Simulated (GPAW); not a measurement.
# NaFe2O3: band structure with LDA

NaFe2O3:

```
Fe Na O
1.0
     3.04700    0.00000    0.00000
    -1.52350    2.63878    0.00000
     0.00000    0.00000    7.77800
Fe Na O
2 1 3
Direct
  0.66667 0.33333 0.83530
  0.33333 0.66667 0.16470
  0.00000 0.00000 0.50000
  0.00000 0.00000 0.00000
  0.66667 0.33333 0.33500
  0.33333 0.66667 0.66500
```

```yaml
Program: GPAW 26.7.0
Task: band structure
Functional: LDA
Potentials_or_basis: the program's PAW data sets (release 1.2.1) made for this functional
Cutoff: 800 eV
Basis: pw
k_mesh: 7 × 7 × 3
Occupations: fermi-dirac, width 0.05 eV
Spin: collinear spin, ferromagnetic start
Starting_moments: "[3.0, 3.0, 0.0, 0.0, 0.0, 0.0] μB"
Maxiter: 150
Band_path: GMKGALHA,LM,KH
Band_points: 80
```

| Property | Result |
| --- | --- |
| Pressure | -14.9 GPa |
| Largest force | 3.770 eV/Å |
| Band gap along the path | none (metal or under the smearing width) |
| Net moment | 8.99 μB per cell |
| Site moments | Fe +3.69; Na +0.02; O +0.26, +0.30 μB |

Forces in eV/Å, atoms in the order of the input:
```
Fe   0.000  0.000 -1.759
Fe   0.000  0.000  1.759
Na   0.000  0.000  0.000
O    0.000  0.000  0.000
O    0.000  0.000 -3.770
O    0.000  0.000  3.770
```

Stress tensor (GPa, compression positive):
```
-12.93   0.00   0.00
  0.00 -12.93   0.00
  0.00   0.00 -18.97
```

Levels at the corners of the path, in eV from the Fermi level:
Spin up:
| point | band 21 | band 22 | band 23 | band 24 | band 25 | band 26 | band 27 | band 28 |
| --- | --- | --- | --- | --- | --- | --- | --- | --- |
| Γ | -1.99 | -0.86 | -0.86 | -0.16 | -0.16 | 1.51 | 5.35 | 5.60 |
| M | -2.28 | -1.34 | -1.03 | -0.42 | -0.28 | 5.46 | 6.17 | 6.18 |
| K | -2.26 | -1.57 | -0.90 | -0.90 | -0.44 | 6.17 | 6.17 | 6.17 |
| Γ | -1.99 | -0.86 | -0.86 | -0.16 | -0.16 | 1.51 | 5.35 | 5.60 |
| A | -2.29 | -0.67 | -0.67 | -0.28 | -0.28 | 2.17 | 4.37 | 6.04 |
| L | -2.35 | -1.48 | -1.09 | -0.24 | -0.20 | 5.21 | 6.17 | 6.18 |
| H | -2.34 | -1.33 | -0.97 | -0.97 | -0.63 | 6.17 | 6.17 | 6.17 |
| A | -2.29 | -0.67 | -0.67 | -0.28 | -0.28 | 2.17 | 4.37 | 6.04 |
| L | -2.35 | -1.48 | -1.09 | -0.24 | -0.20 | 5.21 | 6.17 | 6.18 |
| M | -2.28 | -1.34 | -1.03 | -0.42 | -0.28 | 5.46 | 6.17 | 6.18 |
| K | -2.26 | -1.57 | -0.90 | -0.90 | -0.44 | 6.17 | 6.17 | 6.17 |
| H | -2.34 | -1.33 | -0.97 | -0.97 | -0.63 | 6.17 | 6.17 | 6.17 |
Spin down:
| point | band 12 | band 13 | band 14 | band 15 | band 16 | band 17 | band 18 | band 19 | band 20 | band 21 |
| --- | --- | --- | --- | --- | --- | --- | --- | --- | --- | --- |
| Γ | -1.92 | -1.52 | -1.14 | -1.14 | -0.14 | -0.14 | -0.11 | 0.33 | 0.33 | 0.56 |
| M | -2.80 | -2.35 | -2.07 | -1.94 | -0.97 | 0.13 | 0.69 | 0.83 | 0.94 | 0.99 |
| K | -3.25 | -3.19 | -2.55 | -2.55 | 0.29 | 0.40 | 0.40 | 0.71 | 0.71 | 0.90 |
| Γ | -1.92 | -1.52 | -1.14 | -1.14 | -0.14 | -0.14 | -0.11 | 0.33 | 0.33 | 0.56 |
| A | -1.79 | -1.79 | -1.31 | -1.31 | -0.13 | -0.13 | -0.02 | 0.32 | 0.32 | 0.52 |
| L | -3.02 | -2.50 | -2.11 | -1.89 | -0.77 | 0.04 | 0.69 | 0.83 | 0.92 | 1.01 |
| H | -3.17 | -3.17 | -2.62 | -2.62 | 0.32 | 0.42 | 0.42 | 0.71 | 0.71 | 0.86 |
| A | -1.79 | -1.79 | -1.31 | -1.31 | -0.13 | -0.13 | -0.02 | 0.32 | 0.32 | 0.52 |
| L | -3.02 | -2.50 | -2.11 | -1.89 | -0.77 | 0.04 | 0.69 | 0.83 | 0.92 | 1.01 |
| M | -2.80 | -2.35 | -2.07 | -1.94 | -0.97 | 0.13 | 0.69 | 0.83 | 0.94 | 0.99 |
| K | -3.25 | -3.19 | -2.55 | -2.55 | 0.29 | 0.40 | 0.40 | 0.71 | 0.71 | 0.90 |
| H | -3.17 | -3.17 | -2.62 | -2.62 | 0.32 | 0.42 | 0.42 | 0.71 | 0.71 | 0.86 |

It took 6.9 min on 1 thread of Arm Neoverse V2, on a shared host, peak memory 0.88 GiB.

Caveat: semilocal functionals often make such compounds metallic where correlation or magnetic order opens a gap, which also shifts bond lengths; only a ferromagnetic start was run, and an antiferromagnetic order may lie lower in energy; forces of over 1 eV/Å show positions far from the minimum, so gaps and moduli don't describe the material at rest.
